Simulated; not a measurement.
YMg: what changed settings do

All trials start from this input:

```yaml
crystal:
  lattice:
    - [3.797, 0.0, 0.0]
    - [0.0, 3.797, 0.0]
    - [0.0, 0.0, 3.797]
  atoms:
    - { symbol: "Y", position: [0.5, 0.5, 0.5] }
    - { symbol: Mg, position: [0.0, 0.0, 0.0] }
basis:
  ecutwfc: 420
kpoints:
  mp_grid: { grid: [4, 4, 4] }
hamiltonian:
  xc: pbe
scf:
  occupations: { method: gaussian, width: 0.1 }
output:
  forces: true
  stress: true
  eigenvalues: true
```

Command:

```bash
dft run input.yaml --threads 1 --pin off --max-ram 1331MiB --backend cpu --events-out ev --progress --plain --runs-dir out
```

The run converges in 6 SCF iterations on 10 irreducible k-points: pressure -0.12 GPa, no gap.

The inputs are trials, many of them unsound on purpose. Their numbers show the effect of the settings and aren't properties of the material. Each trial's input is given as a difference from the reference's; energies are extrapolated to zero smearing where there is one, and pressure is positive in compression.

Trial 1:

```diff
 hamiltonian:
+  hubbard: { sites: [{ species: "Y", l: d, u: 5.0, j: 0.38 }] }
```

The run converges in 8 SCF iterations on 10 irreducible k-points: pressure 6.04 GPa, no gap. It warns that the count of filled bands differs between k-points. Under a U the state reached may not be the lowest.

Trial 2:

```diff
 kpoints:
-  mp_grid: { grid: [4, 4, 4] }
+  mp_grid: { grid: [2, 2, 2] }
 hamiltonian:
+  dispersion: d3bj
 scf:
+  mixing: { ndim: 2 }
+  initial_density: { chi_scale: 0, normalization: atom }
+  eigensolver: { kind: davidson }
+  max_iter: 92
```

The run converges in 8 SCF iterations on 4 irreducible k-points: pressure -2.81 GPa, no gap.

Trial 3 (volume scaled):

```diff
 crystal:
   lattice:
-    - [3.797, 0.0, 0.0]
-    - [0.0, 3.797, 0.0]
-    - [0.0, 0.0, 3.797]
+    - [3.8221464282, 0.0, 0.0]
+    - [0.0, 3.8221464282, 0.0]
+    - [0.0, 0.0, 3.8221464282]
 kpoints:
-  mp_grid: { grid: [4, 4, 4] }
+  mp_grid: { grid: [3, 1, 1] }
```

The run converges in 7 SCF iterations on 2 irreducible k-points: energy 1.05 eV per atom below the reference, pressure -4.57 GPa, no gap. It warns that the mesh lowers the symmetry.

Trial 4:

```diff
 basis:
-  ecutwfc: 420
+  ecutwfc: "16 Ry"
```

The run converges in 6 SCF iterations on 10 irreducible k-points: energy 577 meV per atom above the reference, pressure 0.08 GPa (unreliable at so low a cutoff), no gap. It warns that the cutoff lies under the recommended one, 420 eV for these potentials.

Trial 5:

```diff
 kpoints:
-  mp_grid: { grid: [4, 4, 4] }
+  mp_grid: { grid: [2, 2, 2] }
 scf:
-  occupations: { method: gaussian, width: 0.1 }
+  occupations: { method: tetrahedron_uncorrected }
```

The run converges in 6 SCF iterations on 4 irreducible k-points: energy 33.6 meV per atom below the reference, pressure -0.99 GPa, no gap. It warns that the printed bands weren't solved further after the SCF.

Trial 6 (origin moved):

```diff
 crystal:
   atoms:
-    - { symbol: "Y", position: [0.5, 0.5, 0.5] }
-    - { symbol: Mg, position: [0.0, 0.0, 0.0] }
+    - { symbol: "Y", position: [0.501, 1.192, 0.966] }
+    - { symbol: Mg, position: [0.001, 0.692, 0.466] }
 basis:
-  ecutwfc: 420
+  ecutwfc: "21 Ha"
 hamiltonian:
-  xc: pbe
+  xc: rpbe
 scf:
+  lower_state_search: "off"
+  n_extra_bands: 1
```

The run converges in 6 SCF iterations on 10 irreducible k-points: pressure 1.40 GPa, no gap.

Trial 7 (volume scaled):

```diff
 crystal:
   lattice:
-    - [3.797, 0.0, 0.0]
-    - [0.0, 3.797, 0.0]
-    - [0.0, 0.0, 3.797]
+    - [3.7221245212, 0.0, 0.0]
+    - [0.0, 3.7221245212, 0.0]
+    - [0.0, 0.0, 3.7221245212]
 kpoints:
-  mp_grid: { grid: [4, 4, 4] }
+  mp_grid: { grid: [2, 2, 2] }
 scf:
+  lower_state_search: "off"
```

The run converges in 6 SCF iterations on 4 irreducible k-points: energy 75.5 meV per atom below the reference, pressure 0.98 GPa, no gap.

Trial 8 (volume scaled):

```diff
 crystal:
   lattice:
-    - [3.797, 0.0, 0.0]
-    - [0.0, 3.797, 0.0]
-    - [0.0, 0.0, 3.797]
+    - [4.046091693, 0.0, 0.0]
+    - [0.0, 4.046091693, 0.0]
+    - [0.0, 0.0, 4.046091693]
 basis:
+  ecutrho_ratio: 6
 kpoints:
-  mp_grid: { grid: [4, 4, 4] }
+  mp_grid: { grid: [1, 1, 1], shift: [0.5, 0.5, 0] }
 hamiltonian:
-  xc: pbe
+  xc: revpbe
+  dispersion: d3bj
 scf:
-  occupations: { method: gaussian, width: 0.1 }
+  occupations: { method: fermi_dirac, width: "100 K" }
 output:
-  forces: true
-  stress: true
+  forces: false
+  stress: false
```

The run converges in 14 SCF iterations on 1 irreducible k-point: no gap.

Trial 9 (volume scaled):

```diff
 crystal:
   lattice:
-    - [3.797, 0.0, 0.0]
-    - [0.0, 3.797, 0.0]
-    - [0.0, 0.0, 3.797]
+    - [3.4832103106, 0.0, 0.0]
+    - [0.0, 3.4832103106, 0.0]
+    - [0.0, 0.0, 3.4832103106]
 scf:
+  mixing: { algorithm: broyden, ndim: 3 }
+  initial_density: { chi_scale: 0, normalization: atom }
+  max_iter: 62
```

The run converges in 7 SCF iterations on 10 irreducible k-points: energy 253 meV per atom above the reference, pressure 15.92 GPa, no gap.

Trial 10:

```diff
-basis:
-  ecutwfc: 420
+basis: {}
 kpoints:
-  mp_grid: { grid: [4, 4, 4] }
+  mp_grid: { kspacing: 0.59 }
 hamiltonian:
+  hubbard:
+    sites: [{ species: "Y", l: d, u: 8.7, j: 0.84 }]
+    projectors: ortho-atomic
 scf:
+  mixing: { ndim: 2 }
+  initial_density: { chi_scale: 0, normalization: atom }
+  max_iter: 30
+  convergence: { dr2_threshold: "1e-11 eV" }
```

The run converges in 18 SCF iterations on 4 irreducible k-points: pressure 11.92 GPa, no gap. It warns that the count of filled bands differs between k-points.

Trial 11:

```diff
 basis:
+  ecutrho_ratio: 10
```

The run converges in 6 SCF iterations on 10 irreducible k-points: the reference's energy to 0.01 meV per atom, pressure -0.12 GPa, no gap.

Trial 12:

```diff
 crystal:
   atoms:
-    - { symbol: "Y", position: [0.5, 0.5, 0.5] }
+    - { symbol: "Y", position: [0.5, 0.5, 0.5], spin: 0.1 }
 scf:
-  occupations: { method: gaussian, width: 0.1 }
+  occupations: { method: fermi_dirac, width: 0.12 }
+  lower_state_search: "off"
 output:
+  populations: true
+magnetization:
+  spin_polarized: true
```

The run converges in 14 SCF iterations on 10 irreducible k-points: energy 12.2 meV per atom below the reference, pressure 0.13 GPa, no gap, cell moment 0.00 μB. It warns that the starting moments were lost.

Wall time of the runs with 2 atoms in the input: revPBE+D3(BJ) single point, 2.2 s; PBE single point (8 runs), 2 to 11 s each; PBE+D3(BJ) single point, 4.9 s; RPBE single point, 5 s; PBE+U single point (2 runs), 5 to 5.1 s each. They ran on one thread (processor not recorded). The times give a sense of scale, and aren't a controlled comparison. The program was a development build.
